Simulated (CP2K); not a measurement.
Runs of CP2K 2026.2 on Ti. It takes space group P6/mmm (No. 191, hexagonal). Conventional cell: a = 4.567 Å, b = 4.567 Å, c = 2.826 Å, α = 90.00°, β = 90.00°, γ = 120.00°. Ti (site symmetry -6m2) has 11 Ti at 2.64 to 2.99 Å as nearest neighbours. Ti (site symmetry 6/mmm) is surrounded by 14 Ti at 2.83 to 2.99 Å. This isn't the form of Ti at room conditions, which is hcp.

```tsv
potentials or basis	quickstep method	MIXING ALPHA	basis sets	potentials	ADDED_MOS	gap on the mesh (eV)	pressure (GPa)
GTH_POTENTIALS Ti GTH-PBE-q12; TZVP-MOLOPT-SR-GTH basis	GPW	0.4	Ti TZVP-MOLOPT-SR-GTH-q12	Ti GTH-PBE-q12 of GTH_POTENTIALS	[21]	none	(a)
GTH_POTENTIALS Ti GTH-PBE-q12; SZV-MOLOPT-SR-GTH basis	GPW	0.4	Ti SZV-MOLOPT-SR-GTH-q12	Ti GTH-PBE-q12 of GTH_POTENTIALS	[12]	none	-7.9
all electrons (GAPW); pob-TZVP-rev2 basis	GAPW	0.2	Ti pob-TZVP-rev2	Ti ALL	[21]	none	-43.1
POTENTIAL_UZH Ti GTH-PBE-q12; TZVP-MOLOPT-PBE-GTH basis	GPW	0.4	Ti TZVP-MOLOPT-PBE-GTH-q12	Ti GTH-PBE-q12 of POTENTIAL_UZH	[21]	none	0.9
POTENTIAL_UZH Ti GTH-PBE-q12; DZVP-MOLOPT-PBE-GTH basis	GPW	0.4	Ti DZVP-MOLOPT-PBE-GTH-q12	Ti GTH-PBE-q12 of POTENTIAL_UZH	[21]	none	0.9
```

Alike in all rows: task single point; level PBE; no spin polarisation; cell as given; k mesh 7 × 7 × 9; smearing fermi-dirac 0.05 eV.

Task: Fill in the values left out.

Result: (a) 1.1.

Caveats: the basis of atomic orbitals isn't converged, which shifts pressures, moduli and gaps; a minimal basis gives rough bond lengths, pressures and levels (some runs); all-electron without relativistic terms, which shifts volumes and levels from the 3d row on (some runs); the pressure on the cell as given is tens of GPa (some runs).

A gap of «none» marks a metal or a gap under the smearing width.

The runs don't all hold the same shells in valence.

Time and hardware: 5 timed runs behind this (PBE single point; inputs of 3 atoms) took 19 s to 2.1 min of wall time each (median 78 s), on one thread of Arm Neoverse V2. Launch command: `OMP_NUM_THREADS=1 cp2k.psmp -i ti_scf.inp -o ti_scf.out`. The hosts were shared, so the times are rough.
